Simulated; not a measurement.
# AlN: the cell at several levels of theory

Cell and atoms of the known phase of AlN (P6_3mc) with 4 atoms a cell are relaxed in turn with PBE, r2SCAN, PBEsol, LDA and HSE06.

The COD entry's cell or inner coordinates are ideal or old and differ from later refinements, so a difference from it is no clean test against experiment.

Program: an electronic-structure code. PAW datasets, plane waves, zero pressure. Spin-unpolarised throughout; all numbers are computed.

**1. Starting point**

The symmetry is P6_3mc (No. 186, hexagonal); conventional cell a = 3.113 Å, c = 4.981 Å, 10.45 Å³ an atom. Near Al stand 4 N at 1.89 Å; near N stand 4 Al at 1.89 Å.

The structure in full:

```xyz
4
Lattice="3.1130 0.0000 0.0000 -1.5565 2.6959 0.0000 0.0000 0.0000 4.9810" Properties=species:S:1:pos:R:3 pbc="T T T"
Al    0.0000    1.7973    0.0000
Al    1.5565    0.8986    2.4905
N     0.0000    1.7973    1.8928
N     1.5565    0.8986    4.3833
```

**2. Relaxing with PBE**

Input file input.yaml:

```yaml
crystal:
  lattice:
    - [3.113, 0.0, 0.0]
    - [-1.5565, 2.695937082, 0.0]
    - [0.0, 0.0, 4.981]
  atoms:
    - { symbol: Al, position: [0.3333333333, 0.6666666667, 0.0] }
    - { symbol: Al, position: [0.6666666667, 0.3333333333, 0.5] }
    - { symbol: "N", position: [0.3333333333, 0.6666666667, 0.38] }
    - { symbol: "N", position: [0.6666666667, 0.3333333333, 0.88] }
kpoints:
  mp_grid: { grid: [12, 12, 6] }
hamiltonian:
  xc: pbe
scf:
  occupations: { method: fermi_dirac, width: 0.02 }
relax:
  f_tol: 0.005
  cell: {}
```

Launch:

```bash
$ dft run input.yaml --threads 2 --pin off --max-ram 4608MiB --backend cpu --events-out ev --progress --plain --runs-dir out
```

The runs that follow: Relaxation with r2SCAN; Relaxation with PBEsol; LDA: cell and atoms; Relaxing with HSE06.

Q: Predict the outcome of this session. Wanted: for each run, a; c; volume; space group; SCF geometries.

The runs gave:

```
 level  a (Å)  c (Å)  volume (Å³/atom)  space group  SCF geometries
   PBE  3.130  5.018            10.645       P6_3mc               8
r2SCAN  3.107  4.979            10.403       P6_3mc               5
PBEsol  3.114  4.984            10.462       P6_3mc               7
   LDA  3.089  4.943            10.211       P6_3mc               8
 HSE06  3.105  4.968            10.371       P6_3mc               4
```

What this shows: The first relaxation changed the volume by +1.9 % from the start. The volume runs from LDA (least) to PBE (most), a spread of 4.3 %, or 1.4 % in length if all axes shared it alike. A measured a is 3.11197 Å (a printed reference work, monograph); the misses are PBE +0.6 %, r2SCAN -0.2 %, PBEsol +0.1 %, LDA -0.7 %, HSE06 -0.2 %. A measured c is 4.9808 Å (quoted in “Self-assembly of well-separated AlN nanowires directly on sputtered metallic TiN films”, 2019, arxiv:1910.07391); the misses are PBE +0.7 %, r2SCAN -0.0 %, PBEsol +0.1 %, LDA -0.8 %, HSE06 -0.2 %. The calculation is for a static lattice, without the thermal expansion and zero-point motion that a deposited cell holds. The meshes differ: PBE 12×12×6, r2SCAN 12×12×6, PBEsol 12×12×6, LDA 12×12×6, HSE06 6×6×4.

**Sources of the measured values.**

From a printed reference work, monograph, for a bulk crystal of AlN: lattice constant a 3.11197 ± 0.00002 Å.

From “Self-assembly of well-separated AlN nanowires directly on sputtered metallic TiN films”, 2019, arxiv:1910.07391, for a bulk crystal of AlN: lattice constant c 4.9808 Å.

Wall times with 4 atoms in the input: PBEsol relaxation, 13 s; PBE relaxation, 14 s; LDA relaxation, 16 s; r2SCAN relaxation, 20 s; HSE06 relaxation, 42 s. They ran on 2 threads of Arm Neoverse V1. Each time covers all that its run computed. The hosts were shared, and the program was a development build.
